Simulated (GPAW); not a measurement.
# PrAs (P1) in GPAW: single point with PBE

Aim: the single point of PrAs with PBE.

Everything below comes from runs of GPAW 26.7.0. Logs are shortened: lines on timing, memory, paths and dates and some standing lists are left out, and cuts for length are marked. The log counts tension as positive stress, the text compression.

## (1) The cell of the first run

The typed cell holds 2 atoms: a = 3.925 Å, b = 3.925 Å, c = 3.281 Å, α = 90.00°, β = 90.00°, γ = 90.00°.

The cell comes from a database or a generator and needn't be the stable form of this composition.

## (2) Single point, PBE, collinear spin, ferromagnetic start (atoms moved at random, drawn with an rms of 0.05 Å)

Input file run.py:

```python
from ase import Atoms
from ase.dft.bandgap import bandgap
from ase.io import write
from ase.units import GPa
from gpaw import GPAW, PW

atoms = Atoms(['Pr', 'As'],
              cell=[[3.924696, 0.0, 0.0],
                    [0.0, 3.924696, 0.0],
                    [0.0, 0.0, 3.280983]],
              scaled_positions=[[-0.000151, -0.004165, 0.00473],
                                [0.501389, 0.496296, 0.50446]],
              pbc=True)
atoms.set_initial_magnetic_moments([2.0, 0.0])

calc = GPAW(mode=PW(800),
            xc='PBE',
            kpts={'size': (7, 7, 8), 'gamma': True},
            occupations={'name': 'fermi-dirac', 'width': 0.05},
            nbands=22,
            convergence={'density': 1e-05, 'energy': 1e-05},
            maxiter=150,
            txt='gpaw.txt')
atoms.calc = calc
energy = atoms.get_potential_energy()
forces = atoms.get_forces()
stress = atoms.get_stress()
calc.write('gs.gpw')
write('result.traj', atoms)
print(f'Energy: {energy:.6f} eV')
print('Forces (eV/A):')
print(forces.round(4))
print('Stress (GPa):', (stress / GPa).round(3))
print('Moments:', calc.get_magnetic_moments().round(3))
print('Fermi level:', round(calc.get_fermi_level(), 4), 'eV')
print(f'Gap: {bandgap(calc)[0]:.4f} eV, direct: {bandgap(calc, direct=True)[0]:.4f} eV')
```

Potentials or basis: GPAW PAW data sets (gpaw-data 1.2.1), pw.

Launch:

```sh
$ OMP_NUM_THREADS=1 python run.py
```

gpaw.txt:

```text
__  _  _
 | _ |_)|_||  |
 |__||  | ||/\| - 26.7.0

Input parameters:
  mode=PW(ecut=800.0),
  convergence={'density': 1e-05, 'energy': 1e-05},
  kpts=MonkhorstPack(size=(7, 7, 8), gamma=True),
  maxiter=150,
  nbands=22,
  occupations=Occupations(name='fermi-dirac', width=0.05),
  xc=XC(name='PBE')

Diagonalizing LCAO Hamiltonian
Converting LCAO to pw mode
   .---------.
  /|         |
 * |         |
 | |   As    |
 | .---------Pr
 |/         /
 *---------*

Atoms  # Å, Bohr magnetons
|   | symbol |         x |         y |        z |    initial magnetic moments |
|---|--------|-----------|-----------|----------|-----------------------------|
| 0 |     Pr | -0.000593 | -0.016346 | 0.015519 | ( 0.0000,  0.0000,  2.0000) |
| 1 |     As |  1.967799 |  1.947811 | 1.655125 | ( 0.0000,  0.0000,  0.0000) |

Unit cell  # Å
| periodic |        x |        y |        z |  lengths |    angles |
|----------|----------|----------|----------|----------|-----------|
|      yes | 3.924696 | 0.000000 | 0.000000 | 3.924696 | 90.000000 |
|      yes | 0.000000 | 3.924696 | 0.000000 | 3.924696 | 90.000000 |
|      yes | 0.000000 | 0.000000 | 3.280983 | 3.280983 | 90.000000 |

Number of symmetries: 1
Symmetry operations  # r_c * U_cc + t_c -> r_c
|   | kind |            matrix            |
|---|------|------------------------------|
| 0 |  E   |  1, 0, 0,  0, 1, 0,  0, 0, 1 |

BZ-sampling:
  Number of BZ points: 392
  Number of IBZ points: 197

  Monkhorst-Pack size: [7, 7, 8]
  Monkhorst-Pack shift: [0.0, 0.0, 0.0625]

K-points  # in reciprocal-cell coordinates
|     |                                coordinates |     weight |
|-----|--------------------------------------------|------------|
|   0 | (  0.00000000,   0.00000000,   0.00000000) | 0.00255102 |
|   1 | (  0.00000000,   0.00000000,   0.12500000) | 0.00510204 |
|   2 | (  0.00000000,   0.00000000,   0.25000000) | 0.00510204 |
|   3 | (  0.00000000,   0.00000000,   0.37500000) | 0.00510204 |
|   4 | (  0.00000000,   0.00000000,   0.50000000) | 0.00255102 |
|   5 | (  0.00000000,   0.14285714,  -0.37500000) | 0.00510204 |
|   6 | (  0.00000000,   0.14285714,  -0.25000000) | 0.00510204 |
|   7 | (  0.00000000,   0.14285714,  -0.12500000) | 0.00510204 |
|   8 | (  0.00000000,   0.14285714,   0.00000000) | 0.00510204 |
|   9 | (  0.00000000,   0.14285714,   0.12500000) | 0.00510204 |
| ... |                                            |            |
| 196 | (  0.42857143,   0.42857143,   0.50000000) | 0.00510204 |

Plane wave coefficients: 2620
Cutoff: 800.0 eV

Spin-components: 2 (collinear spins)
Bands:           22
Projectors:      13
Spin-degeneracy: 1
Datatype:        complex128

Parallelization:
  kpt:    1
  domain: 1
  band:   1

Density:
  Valence electrons: 18.0
  Components: 2
  Grid points: [27 27 24]
  Charge: 0.0  # |e|

Potential:
  Grid points: [27 27 24]

species:
  Pr:
    name:    Praseodymium
    Z:       59.0
    valence: 13
    core:    46
    charge:  0.0  # [|e|]
    compensation charges:
      type: gauss
      rc: 0.35  # [Å]
      lmax: 2
    cutoffs:
      filter: 1.17  # [Å]
      core: 2.12  # [Å]
    projectors
    | kind |    occ | energy [eV] | rcut [Å] |
    |------|--------|-------------|----------|
    |   5s |  2.000 |     -39.028 |    1.164 |
    |   6s |  2.000 |      -3.462 |    1.164 |
    |   5p |  6.000 |     -21.474 |    1.164 |
    |   6p |  0.000 |      -1.245 |    1.164 |
    |   5d |  0.000 |      -2.024 |    1.164 |
    |   4f |  3.000 |      -1.247 |    1.164 |
    |    d |        |      25.188 |    1.164 |
    |    f |        |      25.964 |    1.164 |

    Using partial waves for Pr as LCAO basis

  As:
    name:    Arsenic
    Z:       33.0
    valence: 5
    core:    28
    charge:  0.0  # [|e|]
    compensation charges:
      type: gauss
      rc: 0.33  # [Å]
      lmax: 2
    cutoffs:
      filter: 1.87  # [Å]
      core: 2.96  # [Å]
    projectors
    | kind |    occ | energy [eV] | rcut [Å] |
    |------|--------|-------------|----------|
    |   4s |  2.000 |     -14.487 |    1.058 |
    |   4p |  3.000 |      -5.196 |    1.058 |
    |    s |        |      12.725 |    1.058 |
    |    p |        |      22.016 |    1.058 |
    |    d |        |       0.000 |    1.058 |

    Using partial waves for As as LCAO basis

Reference energy: -312862.520789  # eV

eigensolver:
  PPCG
  Converge bands: occupied
  niter=2

density mixing:
  MSR1-Mixer
  Pratt-step length: 0.05
  Maximum mixing coefficient: 0.75
  Old densities: 10
  SVD Regularization: 0.005
  Good broyden scale: 1.0
  Trust region scale: 1.0
  Backstep threshold: 4.0
  History deletion threshold: 6.0
  Fourier metric: weight=20.0, sigma=0.015

occupation numbers:
  Fermi-Dirac:
    width: 0.0500  # eV

poisson solver:
  ecut: 6400.0  # eV

xc functional:
  name: PBE with 2 nearest neighbor stencil

convergence criteria:
- Maximum integral of absolute [dens]ity change: 1e-05 electrons / valence electron
- Maximum [total energy] change in last 3 cyles: 1e-05 eV / valence electron
- Maximum integral of absolute [eigenst]ate change: 4e-08 eV^2 / valence electron
maximum number of iterations: 150

SCF iterations
|iter     | |      energy | eigst |  dens |  magmom |
|---------|-|-------------|-------|-------|---------|
|iter:   1| |  -22.097914 | -0.20 |       |  +2.0033|
|iter:   2| |  -17.238632 | -1.65 | -0.44 |  +1.9144|
|iter:   3| |  -63.048292 | +0.91 | -0.49 |  +0.9366|
|iter:   4| |  -12.733832 | -0.02 | +0.01 |  +1.4383|
|iter:   5| |  -12.094935 | -0.91 | -0.65 |  +1.6578|
|iter:   6| |  -11.850097 | -2.17 | -1.06 |  +1.6637|
|iter:   7| |  -11.881701 | -3.15 | -1.19 |  +1.7921|
|iter:   8| |  -11.915377 | -2.43 | -1.26 |  +2.0517|
|iter:   9| |  -11.922608 | -3.66 | -1.36 |  +2.1497|
|iter:  10| |  -11.940115 | -3.54 | -1.60 |  +2.3698|
|iter:  11| |  -11.941693 | -4.04 | -2.05 |  +2.3981|
|iter:  12| |  -11.942320 | -4.46 | -2.14 |  +2.4357|
|iter:  13| |  -11.942385 | -5.35 | -2.88 |  +2.4335|
|iter:  14| |  -11.942420c| -6.34 | -3.10 |  +2.4357|
|iter:  15| |  -11.942434c| -6.81 | -3.22 |  +2.4359|
|iter:  16| |  -11.942455c| -6.42 | -3.58 |  +2.4364|
|iter:  17| |  -11.942467c| -6.93 | -3.97 |  +2.4366|
|iter:  18| |  -11.942469c| -7.76c| -4.31 |  +2.4366|
|iter:  19| |  -11.942469c| -8.29c| -4.62 |  +2.4366|
|iter:  20| |  -11.942471c| -8.12c| -4.91 |  +2.4366|
|iter:  21| |  -11.942471c| -8.69c| -5.70c|  +2.4366|

Converged in 21 steps
Energy contributions relative to reference atoms: (reference = -312862.520789)

Energy contributions:
  Kinetic:         -44.520816
  Coulomb:          35.456612
  Zero:              2.103937
  External:          0.000000
  Xc:               -4.927321
  Entropy:          -0.109766
  Spinorbit:         0.000000
  ----------------------------
  Free energy:     -11.997354
  Extrapolated:    -11.942471

dipole moment: (24.576336, 24.077471, -20.135065)  # |e|*Ang

Total magnetic moment: (0.000000, 0.000000, 2.436594)

Local magnetic moments
|        x |        y |         z |
|----------|----------|-----------|
| 0.000000 | 0.000000 |  2.120089 |  # Pr   0
| 0.000000 | 0.000000 | -0.061638 |  # As   1

Fermi level: 9.603
Eigenvalues  # (at kpt = [0.000, 0.000, 0.000])
| band index |      eig [eV] | occ [0-1] |      eig [eV] | occ [0-1] |
|------------|---------------|-----------|---------------|-----------|
|          0 |       -26.636 |     1.000 |       -25.527 |     1.000 |
|        ... |               |           |               |           |
|          2 |        -8.437 |     1.000 |        -7.575 |     1.000 |
|          3 |        -7.781 |     1.000 |        -6.832 |     1.000 |
|          4 |        -1.683 |     1.000 |        -1.717 |     1.000 |
|          5 |         8.430 |     1.000 |         8.919 |     1.000 |
|          6 |         8.587 |     1.000 |         8.922 |     1.000 |
|          7 |         8.622 |     1.000 |         9.071 |     1.000 |
|          8 |         8.629 |     1.000 |         9.643 |     0.314 |
|          9 |         9.538 |     0.787 |        10.828 |     0.000 |
|         10 |         9.538 |     0.787 |        10.989 |     0.000 |
|         11 |         9.659 |     0.246 |        10.995 |     0.000 |
|         12 |         9.740 |     0.061 |        10.995 |     0.000 |
|         13 |         9.878 |     0.004 |        11.055 |     0.000 |
|         14 |        10.429 |     0.000 |        11.677 |     0.000 |
|         15 |        10.429 |     0.000 |        11.677 |     0.000 |
|         16 |        11.946 |     0.000 |        12.434 |     0.000 |
|        ... |               |           |               |           |
|         21 |        18.733 |     0.000 |        18.976 |     0.000 |

No gap
No difference between direct/indirect transitions

Forces  # eV/Ang
|        x |        y |        z |
|----------|----------|----------|
|  0.01521 |  0.00455 | -0.00051 |  # Pr   0
| -0.01521 | -0.00455 |  0.00051 |  # As   1

Stress tensor  # eV/Ang^3
|         x |         y |        z |
|-----------|-----------|----------|
|  0.026291 | -0.000004 | 0.000000 |
| -0.000004 |  0.026289 | 0.000000 |
|  0.000000 |  0.000000 | 0.017694 |

# Writing to gs.gpw (mode='')
```

Run time: 9.6 min. Hardware: 1 thread of AMD EPYC 7B13 (Zen 3), shared host; peak memory 0.71 GiB.

What came out:

| Property | Result |
| --- | --- |
| Free energy | -11.9974 eV |
| Pressure | -3.8 GPa |
| Largest force | 0.016 eV/Å |
| Band gap on the k mesh | none (metal or under the smearing width) |
| Net moment | 2.44 μB per cell |
| Site moments | Pr +2.12; As -0.06 μB |

Forces in eV/Å, atoms in the order of the input:
```
Pr   0.015  0.005 -0.001
As  -0.015 -0.005  0.001
```

Levels at points of the mesh, in eV from the Fermi level:
Spin up:
```
           k point  band 7  band 8  band 9  band 10  band 11  band 12  band 13  band 14
(0.00, 0.00, 0.00)   -1.02   -0.98   -0.97    -0.07    -0.07     0.06     0.14     0.27
(0.00, 0.00, 0.50)   -1.48   -1.48   -0.19    -0.05     0.01     0.01     0.12     0.32
```
Spin down:
```
           k point  band 5  band 6  band 7  band 8  band 9  band 10  band 11  band 12
(0.00, 0.00, 0.00)  -11.32   -0.68   -0.68   -0.53    0.04     1.22     1.39     1.39
(0.00, 0.00, 0.50)   -9.45   -4.61   -1.34   -1.34    0.93     1.25     1.26     1.47
```

Caveat: one-centre terms of the f shell are cut off; the magnetic or orbital state may not be the lowest; spin-orbit coupling is left out, which moves the levels of the heavy elements; without U or exact exchange the f levels are misplaced, which can close gaps and shift moments and volumes.
